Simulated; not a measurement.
AlCu$_{3}$: what symmetry allows forces and stress to be

```yaml
crystal:
  lattice:
    - [3.63738, 0.00000, 0.00000]
    - [0.00000, 3.63738, 0.00000]
    - [0.00000, 0.00000, 3.63738]
  atoms:
    - { symbol: Al, position: [0.00000, 0.00000, 0.00000] }
    - { symbol: Cu, position: [0.50000, 0.50000, 0.00000] }
    - { symbol: Cu, position: [0.54124, 0.00000, 0.50000] }
    - { symbol: Cu, position: [0.00000, 0.50000, 0.50000] }
```

Method: DFT PBEsol, scalar-relativistic, plane waves, PAW.

Settings: cutoff 420 eV, Γ-centred mesh 10×10×10 on the computed 4-atom cell, Gaussian smearing of 0.10 eV; no spin polarisation.

This distorted cell has space group Pmm2, with 4 operations.

Q: Without a calculation: in which directions can each atom feel a force?

A: A force must be left unchanged by every operation that keeps its atom in place, so it lies in the space that those operations leave fixed. Atoms that the group maps onto each other feel forces of one size.
```json
{"atom": "Al1", "site symmetry": "mm2", "operations at the site": "4", "equivalent to atom": "1", "allowed force (Cartesian)": "along (1.00, 0.00, 0.00)"}
{"atom": "Cu2", "site symmetry": "mm2", "operations at the site": "4", "equivalent to atom": "2", "allowed force (Cartesian)": "along (1.00, 0.00, 0.00)"}
{"atom": "Cu3", "site symmetry": "mm2", "operations at the site": "4", "equivalent to atom": "3", "allowed force (Cartesian)": "along (1.00, 0.00, 0.00)"}
{"atom": "Cu4", "site symmetry": "mm2", "operations at the site": "4", "equivalent to atom": "4", "allowed force (Cartesian)": "along (1.00, 0.00, 0.00)"}
```

That leaves 4 independent force components of 12, tied by 1 condition that the forces sum to zero, so 3 remain. A relaxation in this cell that keeps the symmetry moves the atoms in these directions alone.

Q: And the stress tensor?

A: It must be invariant under the point group, which leaves 3 independent components: yz, xz, xy vanish.

Q: Do the computed values obey this?

A: Yes. Forces (eV/Å):
```
Al1  0.520  0.000  0.000
Cu2 -0.021  0.000  0.000
Cu3 -0.971  0.000  0.000
Cu4  0.473  0.000  0.000
```

Stress (GPa, compression positive, xx yy zz yz xz xy): 0.25 0.44 0.32 0.00 0.00 0.00. The program imposes the same operations on density, forces and stress, so this confirms the analysis and is no independent test of the calculation.

Cost: the PBEsol single point behind this (4 atoms in its input) needed 74 s of wall time on one thread (processor not recorded). Command: `dft run input.yaml --threads 1 --pin off --max-ram 1331MiB --backend cpu --events-out ev --progress --plain --runs-dir out`. The program was a development build.
